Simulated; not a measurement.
## Structure relaxation of SnBr2

Level of theory: DFT PBE, scalar-relativistic, plane waves, PAW. Cutoff 420 eV, Γ-centred k mesh, Gaussian smearing, no spin polarisation in the final step.

A relaxed cell is given with its space group left out.

```xyz
12
Lattice="8.4509 0.0000 0.0000 0.0000 4.2565 0.0000 0.0000 0.0000 12.4063" Properties=species:S:1:pos:R:3 pbc="T T T"
Sn    3.4230    1.0641    8.0237
Sn    5.0279    3.1924    4.3827
Sn    7.6485    1.0641   10.5858
Sn    0.8025    3.1924    1.8205
Br    5.7893    1.0641    6.5689
Br    2.6616    3.1924    5.8375
Br    1.5639    1.0641   12.0406
Br    6.8871    3.1924    0.3657
Br    8.0578    1.0641    3.4003
Br    0.3931    3.1924    9.0060
Br    3.8324    1.0641    2.8028
Br    4.6186    3.1924    9.6035
```

The zero of energy is the elements' standard structures at the same level; no fitted shifts are applied.

Problem. What space group does it have?

Solution. Pnma (No. 62). Conventional cell: a = 8.451 Å, b = 4.257 Å, c = 12.406 Å. Sn is coordinated by 3 Br at 2.78–2.91 Å and 2 Br at 3.14 Å; Br on Wyckoff site c (4 atoms of the primitive cell) is coordinated by 1 Sn at 2.78 Å and 2 Sn at 3.14 Å; Br on Wyckoff site c (4 atoms of the primitive cell) has 2 Sn at 2.91 Å.

Problem. How far does it lie from the elements in energy?

Solution. -0.783 eV/atom.

Problem. Is it a metal?

Solution. No, the gap on the 4×6×4 mesh is 2.41 eV.

The final run used a 4×6×4 mesh on its 12-atom cell and 0.02 eV smearing. Weakly bound directions are ill-defined at this level, which has no dispersion term.

Cost: 3 runs of about 21 core-minutes in all, on Intel Xeon 6975P-C (Granite Rapids) (shared hosts).